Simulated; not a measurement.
Crystal: TlCl.

```
CELL_PARAMETERS angstrom
3.83400 0.00000 0.00000
0.00000 3.83400 0.00000
0.00000 0.00000 3.83400
ATOMIC_POSITIONS crystal
Tl 0.00000 0.00000 0.00000
Cl 0.50000 0.50000 0.50000
```

Base run:

```yaml
Program: an electronic-structure code
Functional: HSE06
Potentials_or_basis: built-in PAW
Cutoff: "420 eV (not typed: the program's choice for these potentials)"
k_mesh: 6 × 6 × 6
Occupations: fermi-dirac, width 0.05 eV
Spin: no spin polarisation
```

Its results: band gap on the k mesh 2.83 eV, direct; pressure 1.0 GPa.

**Question.** The run is repeated on the same cell with these changes: functional from HSE06 to PBE0. What comes out?

**Answer.** Band gap on the k mesh 3.48 eV, direct; pressure 0.8 GPa.

Caveats: spin-orbit coupling is left out, which as a rule narrows the gap of such compounds by several tenths of an eV; the PAW data sets come from PBE, with cores solved anew for the run's functional, which leaves a small shift of forces and pressure; the thresholds are loose for stress.

Wall-clock times with 2 atoms in the input: HSE06 band structure, 38 s; PBE0 band structure, 56 s. They ran on one NVIDIA H100 GPU, with 2 threads of AMD EPYC 7R13 (Zen 3). Each time covers all that its run computed. The hosts were shared with other jobs. The program was a development build.
